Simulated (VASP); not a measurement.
Write the native input for VASP 6.6.1 that does the following.

```
Task                    : density of states
Functional              : PBE
Potentials or basis     : VASP PAW PBE potentials, release 64 (Cs_sv, H)
Cutoff                  : 520 eV
k mesh                  : 8 × 8 × 8
Occupations             : fermi-dirac, width 0.03 eV
Spin                    : no spin polarisation
Dipole correction       : no
k mesh for the DOS      : 12 × 12 × 12
Occupations for the DOS : tetrahedron
Further INCAR settings  : ALGO = Normal; EDIFF = 1e-06; NBANDS = 12
```

CsH:

```
Cs H
1.0
     0.00000    3.18800    3.18800
     3.18800    0.00000    3.18800
     3.18800    3.18800    0.00000
Cs H
1 1
Direct
  0.00000 0.00000 0.00000
  0.50000 0.50000 0.50000
```

One way to write it, as run:

POSCAR

```
CsH
1.0
    0.0000000000      3.1880000000      3.1880000000
    3.1880000000      0.0000000000      3.1880000000
    3.1880000000      3.1880000000      0.0000000000
Cs H
1 1
Direct
    0.0000000000      0.0000000000      0.0000000000
    0.5000000000      0.5000000000      0.5000000000
```

INCAR.step1

```
SYSTEM = CsH
ALGO = Normal ; EDIFF = 1E-6
ENCUT = 520 ; GGA = PE
ISIF = 2 ; ISMEAR = -1
LASPH = .True. ; LCHARG = .True.
LREAL = .False. ; LWAVE = .False.
NBANDS = 12 ; NELM = 60
PREC = Accurate ; SIGMA = 0.03
```

KPOINTS.step1

```
k-points
0
Gamma
  8 8 8
  0 0 0
```

INCAR.step2

```
SYSTEM = CsH
ALGO = Normal ; EDIFF = 1E-6
ENCUT = 520 ; GGA = PE
ICHARG = 11 ; ISIF = 2
ISMEAR = -5 ; LASPH = .True.
LCHARG = .False. ; LORBIT = 11
LREAL = .False. ; LWAVE = .False.
NBANDS = 12 ; NEDOS = 1001
NELM = 60 ; PREC = Accurate
SIGMA = 0.03
```

KPOINTS.step2

```
k-points
0
Gamma
  12 12 12
  0 0 0
```

Potentials or basis: VASP PAW PBE potentials, release 64 (Cs_sv, H).

Run with:

```sh
$ cat potpaw_PBE.64/Cs_sv/POTCAR potpaw_PBE.64/H/POTCAR > POTCAR
$ cp INCAR.step1 INCAR
$ cp KPOINTS.step1 KPOINTS
$ mpirun -np 1 vasp_std > vasp.out
$ cp INCAR.step2 INCAR
$ cp KPOINTS.step2 KPOINTS
$ mpirun -np 1 vasp_std > vasp.out
```

Results of the run:

```json
{"Valence electrons inside the program's atomic spheres": "Cs 6.57; H 0.49"}
```

Wall time 32 s on 1 thread of AMD EPYC 9R45 (Zen 5), on a shared host, peak memory 0.18 GiB.
